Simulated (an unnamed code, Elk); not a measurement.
## SrTe: computed DOS

```
Sr Te
1.0
     0.00000    3.35584    3.35584
     3.35584    0.00000    3.35584
     3.35584    3.35584    0.00000
Sr Te
1 1
Direct
  0.00000 0.00000 0.00000
  0.50000 0.50000 0.50000
```

Conventional cell: a = 6.712 Å, b = 6.712 Å, c = 6.712 Å, α = 90.00°, β = 90.00°, γ = 90.00°. Sr (atom 1) has 6 Te at 3.36 Å as nearest neighbours. Te (atom 2) has 6 Sr at 3.36 Å as nearest neighbours.

The cell is the one relaxed in the Materials Project (mp-1958), not relaxed further here; entries there can be hypothetical.

No spin–orbit coupling, which matters for the heavy atoms here.

These are results of DFT, PBE, all-electron APW+lo, Dirac cores, scalar-relativistic bands in Elk 11.2.3 with local patches, not measurements.

Settings: a Γ-centred 6×6×6 k mesh, Fermi–Dirac smearing of 0.0272 eV, R·Kmax = 8 on the mean sphere radius, lmax = 10, no spin polarisation; local orbitals for empty d or f shells were added to the species files; the unnamed code's LAPW agrees with Elk's plain run of this crystal within 0.15 eV in the gap (where the two part, Elk's levels and gaps are left out).

States per eV and cell, averaged over 0.6 eV, from -3.3 to 3.5 eV, with energies (bin centres) from the valence-band top; empty bins are left out. The partial columns, the largest 5 alone, are parts inside the muffin-tin spheres by angular momentum, or the part between the spheres (interstitial), summed over atoms of an element.

```json
{"E (eV)": "-3.1", "total": "0.00", "interstitial": "0.00", "Te p": "0.00", "Sr d": "0.00", "Sr p": "0.00", "Te d": "0.00"}
{"E (eV)": "-2.5", "total": "1.05", "interstitial": "0.61", "Te p": "0.37", "Sr d": "0.02", "Sr p": "0.01", "Te d": "0.00"}
{"E (eV)": "-1.9", "total": "2.15", "interstitial": "1.22", "Te p": "0.80", "Sr d": "0.03", "Sr p": "0.04", "Te d": "0.00"}
{"E (eV)": "-1.3", "total": "3.08", "interstitial": "1.53", "Te p": "1.36", "Sr d": "0.11", "Sr p": "0.05", "Te d": "0.00"}
{"E (eV)": "-0.8", "total": "3.72", "interstitial": "1.74", "Te p": "1.76", "Sr d": "0.15", "Sr p": "0.05", "Te d": "0.00"}
{"E (eV)": "-0.2", "total": "0.38", "interstitial": "0.16", "Te p": "0.19", "Sr d": "0.01", "Sr p": "0.00", "Te d": "0.00"}
{"E (eV)": "2.1", "total": "0.16", "interstitial": "0.12", "Te p": "0.00", "Sr d": "0.04", "Sr p": "0.00", "Te d": "0.01"}
{"E (eV)": "2.7", "total": "0.77", "interstitial": "0.53", "Te p": "0.03", "Sr d": "0.17", "Sr p": "0.00", "Te d": "0.03"}
{"E (eV)": "3.3", "total": "1.80", "interstitial": "1.19", "Te p": "0.08", "Sr d": "0.39", "Sr p": "0.01", "Te d": "0.07"}
```

Problem. Which of the resolved shells contributes most in the top eV of the valence band?

Solution. Te p, with 48 % of all states there; Sr d follows with 4 %.

Wall times with 2 atoms in the input: unnamed code, 15 s on one thread (processor not recorded). The times give a sense of scale. Some hosts were shared, so the times are rough. The unnamed code was a development build.
